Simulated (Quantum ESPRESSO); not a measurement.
# HgS: phonons with PBE

Crystal: HgS.

```
Hg S
1.0
     0.00000    2.79076    2.79076
     2.79076    0.00000    2.79076
     2.79076    2.79076    0.00000
Hg S
1 1
Direct
  0.00000 0.00000 0.00000
  0.50000 0.50000 0.50000
```

Measurements of this composition are mostly on another form, of space group No. 152.

```yaml
Program: Quantum ESPRESSO 7.5
Task: phonons
Functional: PBE
Potentials_or_basis: JTH 2.0 PBE
Cutoff: 490 eV
Density_cutoff: 2939 eV
k_mesh: 8 × 8 × 8
Occupations: cold, width 0.2 eV
Spin: no spin polarisation
Mixing_beta: 0.5
Most_SCF_iterations: 120
SCF_threshold: 4e-10 Ry
```

| Quantity | Value |
| --- | --- |
| Relaxed volume | 21.56 Å³/atom |
| Relaxed cell | a = 3.936 Å, b = 3.936 Å, c = 3.936 Å, α = 60.00°, β = 60.00°, γ = 60.00° |
| Space group after relaxing (to 0.05 Å) | Fm-3m (No. 225) |
| Pressure after relaxing | 0.0 GPa |
| Band gap on the k mesh | none (metal or under the smearing width) |
| Highest phonon frequency at Γ | 127 cm⁻¹ |

Step by step:
| step | energy change (eV) | largest force (eV/Å) | pressure (GPa) | volume (Å³) |
| --- | --- | --- | --- | --- |
| 1 | 0.0000 | 0.0000 | -0.53 | 43.47 |
| 2 | -0.0003 | 0.0000 | -0.36 | 43.35 |
| 3 | -0.0006 | 0.0000 | -0.09 | 43.18 |
| 4 | -0.0006 | 0.0000 | 0.00 | 43.12 |
| 5 | -0.0006 | 0.0000 | 0.00 | 43.12 |

Final structure:
```
CELL_PARAMETERS angstrom
0.00000 2.78326 2.78326
2.78326 0.00000 2.78326
2.78326 2.78326 0.00000
ATOMIC_POSITIONS crystal
Hg 0.00000 0.00000 0.00000
S 0.50000 0.50000 0.50000
```

Levels at points of the mesh, in eV from the Fermi level:
```csv
k point,band 7,band 8,band 9,band 10,band 11,band 12
"(0.00, 0.00, 0.00)",-1.27,-1.27,-1.27,-0.90,9.54,9.54
"(0.00, 0.00, -0.50)",-4.87,0.09,0.09,3.15,4.73,5.58
"(0.00, -0.50, -0.50)",-4.40,-2.50,-2.50,-1.67,6.68,9.00
```

Phonon frequencies in cm⁻¹ (negative: imaginary):
| q point | frequencies |
| --- | --- |
| (0.000, 0.000, 0.000) | -2 -2 -2 127 127 127 |

Optical modes at Γ, degenerate ones joined:
| cm⁻¹ | components | symmetry | active in |
| --- | --- | --- | --- |
| 127 | 3 | T1u | IR |

It took 2.8 min on 1 thread of AMD EPYC 9R14 (Zen 4), with other jobs on the host, peak memory 0.12 GiB.

Caveat: the cutoff is low for these files, which shifts pressure and relaxed volume. Spin-orbit coupling is left out, which matters for the levels of Hg.
